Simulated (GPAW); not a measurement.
Write an ASE script for GPAW 26.7.0 that does the following.

```yaml
Task: single point
Functional: PBE
Potentials_or_basis: GPAW PAW data sets (gpaw-data 1.2.1)
Cutoff: 450 eV
Basis: pw
k_mesh: 6 × 6 × 6
Occupations: fermi-dirac, width 0.05 eV
Spin: no spin polarisation
Maxiter: 120
Convergence: default
```

The structure of SnS lies in POSCAR:

```
SnS
1.0
    0.0000000000      3.2651420000      3.2651420000
    3.2651420000      0.0000000000      3.2651420000
    3.2651420000      3.2651420000      0.0000000000
Sn S
1 1
Direct
    0.0000000000      0.0000000000      0.0000000000
    0.2500000000      0.2500000000      0.2500000000
```

Measurements of this composition are mostly on another form, of space group No. 62.

One way to write it, as run:

run.py

```python
from ase.dft.bandgap import bandgap
from ase.io import read, write
from ase.units import GPa
from gpaw import GPAW, PW

atoms = read('POSCAR')

calc = GPAW(mode=PW(450),
            xc='PBE',
            kpts={'size': (6, 6, 6), 'gamma': True},
            occupations={'name': 'fermi-dirac', 'width': 0.05},
            nbands=19,
            maxiter=120,
            txt='gpaw.txt')
atoms.calc = calc
energy = atoms.get_potential_energy()
forces = atoms.get_forces()
stress = atoms.get_stress()
calc.write('gs.gpw')
write('result.traj', atoms)
print(f'Energy: {energy:.6f} eV')
print('Forces (eV/A):')
print(forces.round(4))
print('Stress (GPa):', (stress / GPa).round(3))
print('Fermi level:', round(calc.get_fermi_level(), 4), 'eV')
print(f'Gap: {bandgap(calc)[0]:.4f} eV, direct: {bandgap(calc, direct=True)[0]:.4f} eV')
```

Potentials or basis: GPAW PAW data sets (gpaw-data 1.2.1), pw.

Run with:

```sh
$ OMP_NUM_THREADS=1 python run.py
```

Results of the run:

| Quantity | Value |
| --- | --- |
| Pressure | -0.9 GPa |
| Band gap on the k mesh | 0.31 eV, indirect (least direct gap 0.74 eV) |

Caveat: the cutoff is short for stress and forces, so pressures can be off by a GPa or more; spin-orbit coupling is left out, which moves the levels of the heavy elements.

Wall time 8.1 s on 1 thread of Arm Neoverse V2, on a shared host, peak memory 0.15 GiB.
